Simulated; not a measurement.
One structure, 3 elements: NiTe2, Te2Pd, Te2Pt

Plane-wave DFT with scalar-relativistic PAW potentials, cutoff 420 eV, Γ-centred meshes chosen by cell and gap, Gaussian smearing with energies taken to zero width. Every cell was relaxed (cell and atoms) in a run of its own, within the symmetry of its start. Functional: PBE+D3(BJ).

All members share space group P-3m1 and the same sites; only the element on one set of sites changes (Ni, Pd, Pt). Members needn't be the stable form of their composition. Energies over the elements, where given, are against the elements' standard states in the same functional (H₂, N₂, O₂ and halogens uncorrected, Hg as a solid). The first member:

Space group P-3m1 (No. 164). a = 3.840 Å, b = 3.840 Å, c = 5.120 Å, α = 90.00°, β = 90.00°, γ = 120.00°
| atom | site | symmetry | x | y | z |
| --- | --- | --- | --- | --- | --- |
| Ni | 1a | -3m. | 0.0000 | 0.0000 | 0.0000 |
| Te | 2d | 3m. | 0.3333 | 0.6667 | 0.2558 |

| compound | V (Å³/atom) | a (Å) | c (Å) |
| --- | --- | --- | --- |
| NiTe2 | 21.79 | 3.840 | 5.120 |
| Te2Pt | 24.14 | 4.052 | 5.094 |

Question: Predict the member with Pd.

Answer: V (Å³/atom) 23.87, a (Å) 4.048, c (Å) 5.047. Interpolating linearly in period between Ni and Pt would give 22.97 Å³/atom (3.8 % too small). Over the whole series the volume grows at each step down the group; all are metallic on the mesh. Pt is hardly larger than Pd here (24.14 against 23.87 Å³/atom), as one expects from the lanthanide contraction and relativistic shrinking of 6s.

Spin-orbit coupling is left out, which matters for the bands of heavy elements. Spin polarisation was left out, and a magnetic state may lie lower.

Timing: 3 timed runs behind this (PBE+D3(BJ) cell relaxation; inputs of 3 atoms) took 26 to 51 s of wall time each, on 1 to 2 threads of AMD EPYC 9R45 (Zen 5) or Arm Neoverse V1. Launch command of the longest: `dft run input.yaml --threads 2 --pin off --max-ram 5120MiB --backend cpu --events-out ev --progress --plain --runs-dir out`. The hosts were shared, so the times are rough. The program was a development build.
